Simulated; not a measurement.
LiHPd:

```
Pd Li H
1.0
     2.77947    0.00000    0.00000
     0.00000    2.77947    0.00000
     0.00000    0.00000    3.90432
Pd Li H
1 1 1
Direct
  0.00000 0.00000 0.00000
  0.50000 0.50000 0.50000
  0.50000 0.50000 0.00000
```

The cell comes from a database or a generator and needn't be the stable form of this composition.

Base run:

```yaml
Program: an electronic-structure code
Functional: LDA
Potentials_or_basis: built-in PAW
Cutoff: 420 eV
Density_cutoff: 1680 eV
k_mesh: 10 × 10 × 7
Occupations: gaussian, width 0.02 eV
Spin: no spin polarisation
```

Its results: band gap on the k mesh none (metal or under the smearing width); pressure -5.3 GPa.

**Question.** The run is repeated on the same cell with these changes: functional from LDA to PBEsol; occupations from gaussian, width 0.02 eV to gaussian, width 0.1 eV. What comes out?

**Answer.** Band gap on the k mesh none (metal or under the smearing width); pressure -1.9 GPa.

Caveats: the PAW data sets come from PBE, with cores solved anew for the run's functional, which leaves a small shift of forces and pressure.

Not every run made on this cell is shown here.

Wall times with 3 atoms in the input: LDA single point, 1.2 s; PBEsol single point, 1.3 s. They ran on 2 threads of Arm Neoverse V1. Each time covers all that its run computed. The hosts were shared with other jobs. The program was a development build.
